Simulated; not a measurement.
Input, command and steps of a relaxation.

```yaml
crystal:
  lattice:
    - [3.7126794138, 0.0, 0.0]
    - [-1.8563397069, 3.2152746885, 0.0]
    - [0.0, 0.0, 6.5531251753]
  atoms:
    - { symbol: Al, position: [0.3333333333, 0.6666666667, 0.0036667313] }
    - { symbol: Al, position: [0.6666666667, 0.3333333333, 0.5036667313] }
    - { symbol: P, position: [0.3333333333, 0.6666666667, 0.3713332687] }
    - { symbol: P, position: [0.6666666667, 0.3333333333, 0.8713332687] }
basis:
  ecutwfc: 420
kpoints:
  mp_grid: { grid: [12, 12, 4] }
hamiltonian:
  xc: pbe
scf:
  occupations: { method: gaussian, width: 0.02 }
output:
  forces: true
  stress: true
  eigenvalues: true
relax:
  adjacent_minimum: "off"
  f_tol: 0.008
  max_steps: 40
  cell: { stress_tol: 0.015, fix: [a, b, gamma] }
```

```bash
dft run input.yaml --threads 1 --pin off --max-ram 2560MiB --backend cpu --events-out ev --progress --plain --runs-dir out
```

Level of theory: DFT PBE, scalar-relativistic, plane waves, PAW.

Of 7 frames 6 are shown, positions in Å and forces in eV/Å; the SCF threshold varies from step to step. Steps run on the plane waves of an earlier cell, with a Pulay correction in the pressure. The basis is chosen afresh for the last frame, the zero of the energies, and at times for earlier ones too; energy and pressure step there, also at an unchanged geometry.

```xyz
4
Lattice="3.7127 0.0000 0.0000 -1.8563 3.2153 0.0000 0.0000 0.0000 6.5531" Properties=species:S:1:pos:R:3:forces:R:3 pbc="T T T" step=1 free_energy_over_end_meV_per_atom=2.09 pressure_GPa=6.24
Al    0.0000    2.1435    0.0240    0.0000    0.0000    0.2833
Al    1.8563    1.0718    3.3006    0.0000    0.0000    0.2833
P     0.0000    2.1435    2.4334    0.0000    0.0000   -0.2833
P     1.8563    1.0718    5.7100    0.0000    0.0000   -0.2833
4
Lattice="3.7127 0.0000 0.0000 -1.8563 3.2153 0.0000 0.0000 0.0000 6.5410" Properties=species:S:1:pos:R:3:forces:R:3 pbc="T T T" step=2 free_energy_over_end_meV_per_atom=0.35 pressure_GPa=6.27
Al    0.0000    2.1435    0.0315    0.0000    0.0000    0.1194
Al    1.8563    1.0718    3.3020    0.0000    0.0000    0.1194
P     0.0000    2.1435    2.4214    0.0000    0.0000   -0.1193
P     1.8563    1.0718    5.6919    0.0000    0.0000   -0.1193
4
Lattice="3.7127 0.0000 0.0000 -1.8563 3.2153 0.0000 0.0000 0.0000 6.5342" Properties=species:S:1:pos:R:3:forces:R:3 pbc="T T T" step=3 free_energy_over_end_meV_per_atom=-0.01 pressure_GPa=6.28
Al    0.0000    2.1435    0.0367    0.0000    0.0000    0.0013
Al    1.8563    1.0718    3.3037    0.0000    0.0000    0.0013
P     0.0000    2.1435    2.4137    0.0000    0.0000   -0.0013
P     1.8563    1.0718    5.6807    0.0000    0.0000   -0.0013
4
Lattice="3.7127 0.0000 0.0000 -1.8563 3.2153 0.0000 0.0000 0.0000 6.5338" Properties=species:S:1:pos:R:3:forces:R:3 pbc="T T T" step=4 free_energy_over_end_meV_per_atom=-0.01 pressure_GPa=6.28
Al    0.0000    2.1435    0.0367    0.0000    0.0000    0.0004
Al    1.8563    1.0718    3.3036    0.0000    0.0000    0.0004
P     0.0000    2.1435    2.4135    0.0000    0.0000   -0.0004
P     1.8563    1.0718    5.6804    0.0000    0.0000   -0.0004
4
Lattice="3.7127 0.0000 0.0000 -1.8563 3.2153 0.0000 0.0000 0.0000 6.5338" Properties=species:S:1:pos:R:3:forces:R:3 pbc="T T T" step=5 free_energy_over_end_meV_per_atom=0.00 pressure_GPa=6.28
Al    0.0000    2.1435    0.0367    0.0000    0.0000    0.0004
Al    1.8563    1.0718    3.3036    0.0000    0.0000    0.0004
P     0.0000    2.1435    2.4135    0.0000    0.0000   -0.0004
P     1.8563    1.0718    5.6804    0.0000    0.0000   -0.0004
4
Lattice="3.7127 0.0000 0.0000 -1.8563 3.2153 0.0000 0.0000 0.0000 6.5334" Properties=species:S:1:pos:R:3:forces:R:3 pbc="T T T" step=7 free_energy_over_end_meV_per_atom=0.00 pressure_GPa=6.29
Al    0.0000    2.1435    0.0367    0.0000    0.0000    0.0000
Al    1.8563    1.0718    3.3034    0.0000    0.0000    0.0000
P     0.0000    2.1435    2.4133    0.0000    0.0000    0.0001
P     1.8563    1.0718    5.6800    0.0000    0.0000    0.0001
```

The run took 41 s on 1 thread of Intel(R) Xeon(R) Platinum 8259CL CPU @ 2.50GHz (Skylake/Cascade Lake), with other jobs on the host, peak memory 0.44 GiB.